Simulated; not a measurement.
**NiO2: the effect of functional**

Crystal: NiO2.

```xyz
3
Lattice="2.4048 -1.3880 0.0000 2.4048 1.3880 0.0000 -1.5856 0.0000 4.4641" Properties=species:S:1:pos:R:3 pbc="T T T"
Ni    0.0000    0.0000    0.0000
O     0.0408    0.0000    3.4329
O     3.1831    0.0000    1.0312
```

The cell isn't the ideal one: volume scaled by 0.96.

Alike in all runs:

```yaml
Program: an electronic-structure code
Task: single point
Potentials_or_basis: all-electron LAPW, scalar-relativistic
Basis_error_allowed: 0.002 eV/atom
k_mesh: 11 × 11 × 6
Occupations: fermi-dirac, width 0.05 eV
Spin: collinear spin, ferromagnetic start
Starting_moments: "[1.0, 0.0, 0.0] μB"
```

```tsv
functional	cutoff	gap on the mesh (eV)	pressure (GPa)	largest force (eV/Å)
LDA	429 eV (chosen from the basis error)	?	?	?
PBEsol	429 eV (chosen from the basis error)	0.72	-11.1	1.73
r2SCAN	430 eV (chosen from the basis error)	1.19	-11.8	1.83
```

Task: What does the run with functional LDA give?

Result: gap on the mesh 0.65 eV; pressure -17.8 GPa; largest force 2.06 eV/Å.

Caveats: an odd mesh through Γ misses points on the zone boundary, where band edges often lie; forces of over 1 eV/Å show positions far from the minimum, so gaps and moduli don't describe the material at rest; the starting moments weren't kept.

Runs at the PBE level aren't shown here.

Wall-clock times with 3 atoms in the input: PBEsol single point, 54 s; LDA single point, 73 s; r2SCAN single point, 86 s. They ran on 4 threads of Intel Xeon at 2.7 GHz. The times give a sense of scale, and aren't a controlled comparison. The hosts were shared, so the times are rough. The program was a development build.
